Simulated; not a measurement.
**SrF2: one crystal by all-electron and frozen-core methods**

Does the method matter for SrF2? The same cell, functional and mesh are run with all-electron LAPW, PAW with frozen cores and datasets made for this crystal.

Program: an electronic-structure code. Level of theory: DFT PBEsol, scalar-relativistic. These are calculated values, not measurements.

## 1. The system as given

It takes space group Fm-3m (No. 225, cubic). Conventional cell: a = 5.800 Å, b = 5.800 Å, c = 5.800 Å, α = 90.00°, β = 90.00°, γ = 90.00°. Around Sr (site symmetry m-3m) lie 8 F at 2.51 Å. F (site symmetry -43m) has 4 Sr at 2.51 Å as nearest neighbours.

Coordinates:

```xyz
3
Lattice="0.0000 2.8998 2.8998 2.8998 0.0000 2.8998 2.8998 2.8998 0.0000" Properties=species:S:1:pos:R:3 pbc="T T T"
Sr    0.0000    0.0000    0.0000
F     1.4499    1.4499    1.4499
F     4.3497    4.3497    4.3497
```

The cell is a deposited one (Crystallography Open Database entry 9009043); the temperature and pressure of the measurement aren't taken into account, and nothing was relaxed.

Atoms are numbered in the order of the input: Sr1, F2, F3.

## 2. All-electron LAPW

File input.yaml:

```yaml
crystal:
  lattice:
    - [0.0, 2.8998, 2.8998]
    - [2.8998, 0.0, 2.8998]
    - [2.8998, 2.8998, 0.0]
  atoms:
    - { symbol: Sr, position: [0.0, 0.0, 0.0] }
    - { symbol: F, position: [0.25, 0.25, 0.25] }
    - { symbol: F, position: [0.75, 0.75, 0.75] }
kpoints:
  mp_grid: { grid: [7, 7, 7] }
  band_path:
    path:
      - [0.0, 0.0, 0.0]
      - [0.5, 0.0, 0.5]
      - [0.625, 0.25, 0.625]
      - [0.375, 0.375, 0.75]
      - [0.0, 0.0, 0.0]
      - [0.5, 0.5, 0.5]
      - [0.5, 0.25, 0.75]
      - [0.5, 0.0, 0.5]
    npoints: 14
scf:
  occupations: { method: fermi_dirac, width: 0.01 }
hamiltonian:
  xc: pbesol
  pseudopotentials: { kind: all_electron, lapw: { basis_error: 0.001 } }
output:
  forces: true
  stress: true
  eigenvalues: true
  populations: true
  dos: { projected: true, de: 0.2, e_range: [-14, 8] }
```

On the command line:

```sh
$ dft run input.yaml --threads 1 --pin off --max-ram 4096MiB --backend cpu --events-out ev --progress --plain --runs-dir out
```

The program printed, shortened:

```text
Sr: projections on atomic orbitals take those of the free atom 1s2 2s2 2p6 3s2 3p6 3d10 4s2 4p6 5s2, of charge +0.00 (hamiltonian.pseudopotentials.projection_atoms)
F: projections on atomic orbitals take those of the free atom 1s2 2s2 2p5, of charge +0.00 (hamiltonian.pseudopotentials.projection_atoms)
LAPW: plane waves up to 7.814 Å⁻¹, error target 1.0e-3 eV per atom; small_component_spin mean_spin; F in spheres of 1.229 Å, 7 of its electrons in bands, Dirac shells []; Sr in spheres of 1.283 Å, 28 of its electrons in bands, Dirac shells []
[...]
Pseudopotentials: kind: all_electron
Pseudopotential: Sr, LAPW, valence charge 28, Koelling and Harmon's equation, gaussian nucleus
Pseudopotential: F, LAPW, valence charge 7, Koelling and Harmon's equation, gaussian nucleus
Functional definition: PBEsol
[...]
Crystal: 3 atoms, lattice volume = 48.768 Å³
Basis set: ecut = 232.65352801228144 eV, 411 PW (Γ), exchange–correlation at level 2
Bands: 26, of which v1, the nominal top of the filled ones, is band 21 counted from 1 (20 counted from 0)
Symmetry: 48 space group operations
Space group: Fm-3m (ITA 225), of the structure as read, at distance tolerance 3.7e-5 Å
k-points: 20 of 343
[...]
SCF iter   1: F=—  HF=-91896.486092 eV  |F-HF|=—  |Δ(HF+E_count)|=         —  Δρ=4.06e-2  dr2=1.08e0  ethr=2.58e-3  ⟨swp⟩=2.1  Hψ=3334  notcnv=0
[...]
SCF iter   8: F=-91895.123216 eV  HF=-91895.123216 eV  |F-HF|=1.21e-9  |Δ(HF+E_count)|=   2.27e-8  Δρ=2.49e-6  dr2=4.06e-9  ethr=4.64e-10  ⟨swp⟩=3.0  Hψ=1517  notcnv=0
[...]
NSCF: frozen V_eff on 99 k-points
SCF converged after 8 iterations
Free energy (F): -91895.123216 eV
[...]
E sigma→0 (E₀):  -91895.123216 eV
Fermi energy:    7.404969 eV
[...]
--- Forces (eV/Å), atoms counted from 1 ---
  atom   1  Sr    -0.00000000    -0.00000000    -0.00000000
  atom   2  F     -0.00000000    -0.00000000     0.00000000
  atom   3  F     -0.00000000    -0.00000000    -0.00000000
[...]
--- Stress (GPa, compression-positive) ---
       -1.495916       0.000000       0.000000
        0.000000      -1.495916      -0.000000
        0.000000      -0.000000      -1.495916
  P = ⅓ Tr σ = -1.4959 GPa (-14.959 kbar)
--- Band table (eV; the first three rows and the last of 20) ---
  k-point 0: bands = ["-318.0662", "-240.6670", "-240.6670", "-240.6670", "-112.8688", "-112.8688", "-112.8663", "-112.8663", "-112.8663", "-25.9814", "-15.2454", "-14.8310", "-7.9117", "-7.9117", "-7.9117", "2.2895", "2.2895", "2.2895", "3.9129", "3.9129", "3.9129", "10.7938", "14.0561", [...]
--- Löwdin populations: 3 sites ---
  site symbol       q [e]
     0     Sr     36.2487
     1      F      9.7743
     2      F      9.7743
  spilling = 0.003620 (of n_electrons = 56.000000)
```

It took 16 s on 1 thread of Arm Neoverse V1, shared host; peak memory 0.28 GiB.

Result: pressure -1.50 GPa; gap 6.78 eV, indirect from X to Γ.

At the corners of the path (eV, zero at the valence-band top):

```tsv
point	band 18	band 19	band 20	band 21	band 22	band 23	band 24
Γ	-1.73	-0.10	-0.10	-0.10	6.78	10.04	10.04
X	-0.93	-0.28	-0.28	0.00	8.09	10.12	11.55
U	-0.87	-0.51	-0.24	-0.08	8.37	10.36	10.89
K	-0.87	-0.51	-0.24	-0.08	8.37	10.36	10.89
Γ	-1.73	-0.10	-0.10	-0.10	6.78	10.04	10.04
L	-0.93	-0.74	-0.44	-0.44	10.10	10.12	10.16
W	-0.63	-0.63	-0.22	-0.07	8.41	10.74	10.74
X	-0.93	-0.28	-0.28	0.00	8.09	10.12	11.55
```

## 3. PAW with frozen cores

input.yaml: that of step 2 with these lines changed.

```diff
@@ -26,3 +26,3 @@
   xc: pbesol
-  pseudopotentials: { kind: all_electron, lapw: { basis_error: 0.001 } }
+  pseudopotentials: { kind: paw }
 output:
@@ -31,3 +31,9 @@
   eigenvalues: true
+  efg: { contact_densities: true }
   populations: true
+  bader: true
   dos: { projected: true, de: 0.2, e_range: [-14, 8] }
+  write_density: true
+  write_potential: true
+  elf: true
+  volumetric_format: npy
```

On the command line:

```sh
$ dft run input.yaml --threads 1 --pin off --max-ram 4096MiB --backend cpu --events-out ev --progress --plain --runs-dir out
```

The program printed, shortened:

```text
Sr: output.efg is read without spin–orbit coupling, which moves field gradients at and beside such atoms by some per cent and up to a factor of two; PAW files take it under magnetization.noncollinear and magnetization.spin_orbit
[...]
Pseudopotentials: kind: paw
Pseudopotential: Sr, paw, valence charge 10, recommended cutoff 420 eV (normal)
Pseudopotential: F, paw, valence charge 7, recommended cutoff 420 eV (normal)
[... 1 set-up line as earlier in the session ...]
[...]
Crystal: 3 atoms, lattice volume = 48.768 Å³
Basis set: ecut = 420 eV, 941 PW (Γ), exchange–correlation on 60×60×60 points (8 copies of the dense FFT grid, shifted against one another)
Bands: 16, of which v1, the nominal top of the filled ones, is band 12 counted from 1 (11 counted from 0)
[... 2 set-up lines as earlier in the session ...]
k-points: 20 of 343
[...]
  atom   1  Sr    -0.00000000     0.00000000     0.00000000
  atom   2  F      0.00000000    -0.00000000     0.00000000
  atom   3  F     -0.00000000    -0.00000000    -0.00000000
[...]
--- Stress (GPa, compression-positive) ---
       -1.501106      -0.000000       0.000000
        0.000000      -1.501106       0.000000
        0.000000      -0.000000      -1.501106
  P = ⅓ Tr σ = -1.5011 GPa (-15.011 kbar)
--- Band table (eV; the first three rows and the last of 20) ---
  k-point 0: bands = ["-27.0055", "-16.2698", "-15.8554", "-8.9355", "-8.9355", "-8.9355", "1.2657", "1.2657", "1.2657", "2.8893", "2.8893", "2.8893", "9.7774", "13.0329", "13.0329", "15.5133"]
[...]
--- Löwdin populations: 3 sites ---
  site symbol       q [e]
     0     Sr      8.2476
     1      F      7.7744
     2      F      7.7744
  spilling = 0.008480 (of n_electrons = 24.000000)
--- Bader charges: 3 sites ---
  site symbol  charge [e]  shift [e]
     0     Sr      1.6826     0.0001
     1      F     -0.8413     0.0000
     2      F     -0.8413     0.0000
  estimated error of the sums over rays = 6.9e-5 e
```

It took 14 s on 1 thread of Arm Neoverse V1, shared host; peak memory 0.32 GiB.

This run gives: pressure -1.50 GPa; gap 6.79 eV, indirect from X to Γ.

```tsv
atom	Bader charge (e)	basin volume (Å³)
Sr1	+1.68	16.50
F2	-0.84	15.84
```

The fields are shown in the conventional cell, carried over from the run's grid by interpolation.

Density in the ac plane at y = 0.250 (fractional), which holds F.

Ten even steps from ' ' (0.05 e/Å³) to '@' (12.14 e/Å³):
```
                                                
                                                
          ......                  ......        
        ..==**++..              ..==**++..      
        ::##@@##::              ::##@@##::      
        ..++**==..              ..++**==..      
          ......                  ......        
                                                
                                                
                                                
                                                
                                                
          ......                  ......        
        ..==**++..              ..==**++..      
        ::##@@##::              ::##@@##::      
        ..++**==..              ..++**==..      
          ......                  ......        
                                                
                                                
                                                
```
Columns run along a and rows up along c, over one cell in 24 and 20 even steps from the bottom left corner. Atoms in the plane (fractional): F at (0.25, 0.25), F at (0.75, 0.75), F at (0.25, 0.75), F at (0.75, 0.25).

ELF in the same plane.

Values, 12 rows by 12 columns:
```
0.03 0.05 0.33 0.50 0.33 0.05 0.03 0.05 0.33 0.50 0.33 0.05
0.02 0.33 0.79 0.81 0.80 0.33 0.02 0.33 0.79 0.81 0.80 0.33
0.03 0.50 0.81 0.52 0.81 0.50 0.03 0.50 0.81 0.52 0.81 0.50
0.02 0.33 0.80 0.81 0.79 0.33 0.02 0.33 0.80 0.81 0.79 0.33
0.03 0.05 0.33 0.50 0.33 0.05 0.03 0.05 0.33 0.50 0.33 0.05
0.08 0.03 0.02 0.03 0.02 0.03 0.08 0.03 0.02 0.03 0.02 0.03
0.03 0.05 0.33 0.50 0.33 0.05 0.03 0.05 0.33 0.50 0.33 0.05
0.02 0.33 0.79 0.81 0.80 0.33 0.02 0.33 0.79 0.81 0.80 0.33
0.03 0.50 0.81 0.52 0.81 0.50 0.03 0.50 0.81 0.52 0.81 0.50
0.02 0.33 0.80 0.81 0.79 0.33 0.02 0.33 0.80 0.81 0.79 0.33
0.03 0.05 0.33 0.50 0.33 0.05 0.03 0.05 0.33 0.50 0.33 0.05
0.08 0.03 0.02 0.03 0.02 0.03 0.08 0.03 0.02 0.03 0.02 0.03
```
Columns run along a and rows up along c, over one cell in 12 and 12 even steps from the bottom left corner. Atoms in the plane (fractional): F at (0.25, 0.25), F at (0.75, 0.75), F at (0.25, 0.75), F at (0.75, 0.25).

Both are smooth fields of the valence electrons: close to the nuclei they are not physical.

The highest ELF values outside the cores: 0.82 in the shell around F, 0.6 Å from F.

## 4. Datasets made for this crystal

input.yaml: that of step 3 with these lines changed.

```diff
@@ -21,3 +21,3 @@
       - [0.5, 0.0, 0.5]
-    npoints: 14
+    npoints: 8
 scf:
@@ -26,3 +26,3 @@
   xc: pbesol
-  pseudopotentials: { kind: paw }
+  pseudopotentials: { kind: all_electron, datasets: crystal }
 output:
@@ -32,8 +32 @@
   efg: { contact_densities: true }
-  populations: true
-  bader: true
-  dos: { projected: true, de: 0.2, e_range: [-14, 8] }
-  write_density: true
-  write_potential: true
-  elf: true
-  volumetric_format: npy
```

On the command line:

```sh
$ dft run input.yaml --threads 1 --pin off --max-ram 4096MiB --backend cpu --events-out ev --progress --plain --runs-dir out
```

The program printed, shortened:

```text
[...]
Sr: output.efg is read without spin–orbit coupling, which moves field gradients at and beside such atoms by some per cent and up to a factor of two; PAW files take it under magnetization.noncollinear and magnetization.spin_orbit
[...]
[... 1 set-up line as earlier in the session ...]
Pseudopotential: Sr, paw, valence charge 10, recommended cutoff 280 eV (normal), Koelling and Harmon's equation, gaussian nucleus
Pseudopotential: F, paw, valence charge 7, recommended cutoff 280 eV (normal), Koelling and Harmon's equation, gaussian nucleus
[... 1 set-up line as earlier in the session ...]
[...]
Crystal: 3 atoms, lattice volume = 48.768 Å³
Basis set: ecut = 280 eV, 531 PW (Γ), exchange–correlation on 48×48×48 points (8 copies of the dense FFT grid, shifted against one another)
Bands: 16, of which v1, the nominal top of the filled ones, is band 12 counted from 1 (11 counted from 0)
[... 1 set-up line as earlier in the session ...]
[...]
--- Stress (GPa, compression-positive) ---
       -1.492703       0.000000       0.000000
        0.000000      -1.492703       0.000000
       -0.000000      -0.000000      -1.492703
  P = ⅓ Tr σ = -1.4927 GPa (-14.927 kbar)
--- PAW observables at the nuclei: V_zz in 10²¹ V/m², potentials from the cell's mean, atoms counted from 1 ---
  atom   1  Sr V_zz =    -0.000000   η = 0.0000   by run symmetry: forbidden
            electrostatic potential = -5506.492130 V   contact ρ = 400444.767501 e/Å³
  atom   2  F  V_zz =    -0.000000   η = 0.0000   by run symmetry: forbidden
            electrostatic potential = -737.180525 V   contact ρ = 3109.939287 e/Å³
  atom   3  F  V_zz =    -0.000000   η = 0.0000   by run symmetry: forbidden
            electrostatic potential = -737.180525 V   contact ρ = 3109.939287 e/Å³
--- Band table (eV; the first three rows and the last of 20) ---
  k-point 0: bands = ["-25.9816", "-15.2453", "-14.8309", "-7.9118", "-7.9118", "-7.9118", "2.2896", "2.2896", "2.2896", "3.9130", "3.9130", "3.9130", "10.7936", "14.0560"]
[...]
```

It took 7.5 s on 1 thread of Arm Neoverse V1, shared host; peak memory 0.37 GiB.

Result: pressure -1.49 GPa; gap 6.78 eV, indirect from X to Γ.

```tsv
atom	contact density (e/Å³)
Sr1	400444.8
F2	3109.939
```

## 5. Side by side

Highest filled and lowest empty level at the labelled points (eV from each run's valence-band top):

```tsv
point	LAPW top	LAPW bottom	PAW top	PAW bottom	crystal datasets top	crystal datasets bottom
Γ	-0.10	6.78	-0.10	6.79	-0.10	6.78
X	0.00	8.09	0.00	8.09	0.00	8.09
U	-0.08	8.37	-0.08	8.37	-0.08	8.37
K	-0.08	8.37	-0.08	8.37	-0.08	8.37
Γ	-0.10	6.78	-0.10	6.79	-0.10	6.78
L	-0.44	10.10	-0.44	10.10	-0.44	10.10
W	-0.07	8.41	-0.07	8.41	-0.07	8.41
X	0.00	8.09	0.00	8.09	0.00	8.09
```

| method | pressure (GPa) | gap (eV) | SCF cycles |
| --- | --- | --- | --- |
| LAPW | -1.50 | 6.78 | 8 |
| PAW | -1.50 | 6.79 | 6 |
| crystal datasets | -1.49 | 6.78 | 7 |

## 6. Summary of results

| quantity | value |
| --- | --- |
| pressure | LAPW -1.50, PAW -1.50, crystal datasets -1.49 GPa |
| gap (LAPW) | 6.78 eV, indirect from X to Γ |
| Bader charges (PAW) | Sr1 +1.68, F2 -0.84 e |
| highest ELF (PAW) | 0.82, 0.63 Å from F |

The pressure of -1.5 GPa pushes the cell to shrink, with the atoms held in place. A gap opens: 6.78 eV, indirect from X to Γ. It is the Kohn-Sham gap of a semilocal functional. F 2p states make 98 % of the projected weight in the top eV of the valence band. The projection holds only the atomic shells that the datasets carry (Sr 5s, F 2p in this range). PAW lies less than 0.01 GPa from LAPW in pressure and less than 0.01 eV in the gap.
